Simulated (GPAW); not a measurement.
Crystal: AgCl (Chlorargyrite).

```
Ag Cl
1.0
     0.00000    2.73500    2.73500
     2.73500    0.00000    2.73500
     2.73500    2.73500    0.00000
Ag Cl
1 1
Direct
  0.00000 0.00000 0.00000
  0.50000 0.50000 0.50000
```

| Quantity | Value |
| --- | --- |
| Program | GPAW 26.7.0 |
| Task | relaxation of cell and atoms |
| Functional | PBEsol |
| Dispersion | D4 |
| Potentials or basis | PAW data sets generated in the run's folder for this functional |
| Cutoff | 600 eV |
| Basis | pw |
| k mesh | 8 × 8 × 8 |
| Occupations | fermi-dirac, width 0.05 eV |
| Spin | no spin polarisation |

At the start: pressure -2.1 GPa; volume 20.46 Å³/atom.

Problem. How do energy, volume and symmetry change on relaxing?

Solution. Over 3 steps the energy falls by 4.5 meV/atom and the volume is 19.68 Å³/atom (-3.8 %); space group Fm-3m (No. 225, to 0.05 Å).

The path:
```tsv
step	energy change (eV)	largest force (eV/Å)	pressure (GPa)	volume (Å³)
1	0.0000	0.0000	-2.06	40.92
2	-0.0026	0.0000	-1.77	40.69
3	-0.0089	0.0000	0.12	39.37
```

Final structure:
```
Ag Cl
1.0
     0.00000    2.70000    2.70000
     2.70000    0.00000    2.70000
     2.70000    2.70000    0.00000
Ag Cl
1 1
Direct
  0.00000 0.00000 0.00000
  0.50000 0.50000 0.50000
```

Caveat: the real-space grid changes only in steps as the cell moves.

Run time: the PBEsol+D4 cell relaxation behind this (2 atoms in its input) took 1.8 min of wall time on one thread of Intel Xeon Platinum 8259CL (Skylake/Cascade Lake). The host was shared with other jobs, which can slow a run.
